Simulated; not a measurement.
ScBi, space group Fm-3m: relaxations under a series of pressures, run with an electronic-structure code through its Python package.

The script, `scbi_compress.py`:
```python
"""Volume and enthalpy of ScBi against pressure."""

import dft
import numpy as np
import pandas as pd

XC = "LDA"
OCCUPATIONS = "Fermi-Dirac"
WIDTH_EV = 0.05
SCF_TOL = 1e-09

def edges_and_angles(cell):
    cell = np.asarray(cell)
    a, b, c = np.linalg.norm(cell, axis=1)
    cosines = cell[1] @ cell[2] / (b * c), cell[0] @ cell[2] / (a * c), cell[0] @ cell[1] / (a * b)
    return (a, b, c, *np.degrees(np.arccos(cosines)))

system = (
    dft.Lattice.fcc(6.02419464)
    .space_group(225)
    .atom("Sc", (0.5, 0.0, 0.0))
    .atom("Bi", (0.0, 0.0, 0.0))
    .primitive()
)

calculation = (
    system.calculation()
    .functional(XC)
    .kpoints(10)
    .occupations(OCCUPATIONS, width=WIDTH_EV)
    .scf(tolerance=SCF_TOL)
)

# H = F + PV, with 1 GPa A^3 = 1/160.21766 eV
rows = []
for pressure in [0, 2, 4, 6, 8]:
    res = calculation.relax(cell=True, pressure=pressure).run()
    cell = res.lattice.cell_ang
    n_atoms = len(res.lattice.sites)
    volume = abs(np.linalg.det(cell)) / n_atoms
    enthalpy = res.report["free_energy_ev"] / n_atoms + pressure * volume / 160.21766
    rows.append((pressure, volume, enthalpy, *edges_and_angles(cell)))
    print(f"{pressure} GPa done: {volume:.4f} A^3/atom")

table = pd.DataFrame(rows, columns=["P_GPa", "V_A3_atom", "H_eV_atom", "a", "b", "c", "alpha", "beta", "gamma"])
print(table.round(4).to_string(index=False))
p, v = np.array([row[0] for row in rows], float), np.array([row[1] for row in rows])
print("mean bulk modulus between rows (GPa):", np.round(-np.diff(p) / np.diff(np.log(v)), 1))
```

From its runs, with one value withheld:

| P (GPa) | relaxed V (Å³/atom) |
| --- | --- |
| 0 | 25.341 |
| 2 | 24.666 |
| 4 | ? |
| 6 | 23.523 |
| 8 | 23.063 |

What volume does the cell relax to at 4 GPa?

Murnaghan's form V = V0 (1 + B' P / B0)^(-1/B') through the 4 rows shown gives V0 = 25.345 Å³, B0 = 68.6 GPa and B' = 4.30, and so 24.060 Å³ an atom at 4 GPa. The run gave 24.065 Å³, 0.02 % away.

At a fixed pressure a relaxation lowers the enthalpy F + PV, while F alone can rise. The program warned that this SCF threshold is loose for forces or stresses. Spin-orbit coupling, which matters for elements this heavy, is left out. This cell is a computed structure, which may not be the phase found in nature. Symmetry holds the cell in this phase, whether or not it is the stable one at each pressure. It ran for 56 s on 1 thread of Arm Neoverse V1, on a shared host, peak memory 0.48 GiB.
